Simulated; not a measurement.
**Relativity along a family in space group Fm-3m**

All-electron LAPW with r²SCAN. Each compound is solved scalar-relativistically and non-relativistic at one fixed cell (conventional cell and sites; prototypes and MP cells are computed structures that needn't be known phases). Gaps are the smallest over the k mesh and a high-symmetry path, and those under 0.4 eV may close elsewhere:

CdTe: a = 6.13 Å, b = 6.13 Å, c = 6.13 Å; Cd 4a (0.000 0.000 0.000), Te 4b (0.500 0.000 0.000); 10×10×10 mesh, smearing 0.03 eV, MP-relaxed cell mp-2388
InTe: a = 6.24 Å, b = 6.24 Å, c = 6.24 Å; In 4a (0.000 0.000 0.000), Te 4b (0.500 0.000 0.000); 9×9×9 mesh, smearing 0.08 eV, MP-relaxed cell mp-2597
LaTe: a = 6.49 Å, b = 6.49 Å, c = 6.49 Å; La 4a (0.000 0.000 0.000), Te 4b (0.500 0.000 0.000); 9×9×9 mesh, smearing 0.05 eV, MP-relaxed cell mp-1560
LuTe: a = 6.01 Å, b = 6.01 Å, c = 6.01 Å; Lu 4a (0.000 0.000 0.000), Te 4b (0.500 0.000 0.000); 12×12×12 mesh, smearing 0.08 eV, MP-relaxed cell mp-1254
BiTe: a = 6.51 Å, b = 6.51 Å, c = 6.51 Å; Bi 4a (0.000 0.000 0.000), Te 4b (0.500 0.000 0.000); 10×10×10 mesh, smearing 0.05 eV, MP-relaxed cell mp-567362

```
compound  largest Z  P scalar (GPa)  P non-relativistic less P scalar (GPa)  gap scalar (eV)  gap non-relativistic (eV)
    CdTe         52            -1.2                                       ?             none                       none
    InTe         52             0.0                                       ?             none                       none
    LaTe         57             0.0                                   +2.54             none                       none
    LuTe         71             0.2                                       ?             none                       none
    BiTe         83            -0.8                                   +1.49             none                       none
```

**Question.** What belongs in the row "InTe", column "P non-relativistic less P scalar (GPa)"?

**Answer.** +0.65.

**Question.** What belongs in the row "LuTe", column "P non-relativistic less P scalar (GPa)"?

**Answer.** +4.13.

**Question.** What belongs in the row "CdTe", column "P non-relativistic less P scalar (GPa)"?

**Answer.** +1.90.

Time and hardware: 10 timed runs behind this (inputs of 2 atoms) needed 11 to 51 s of wall time each (median 24 s), on one thread of Arm Neoverse V1 or Arm Neoverse V2 (where recorded). Launch command of the longest: `dft run input.yaml --threads 1 --pin off --max-ram 2048MiB --backend cpu --events-out ev --progress --plain --runs-dir out`. Some hosts were shared, so the times are rough. The program was a development build.
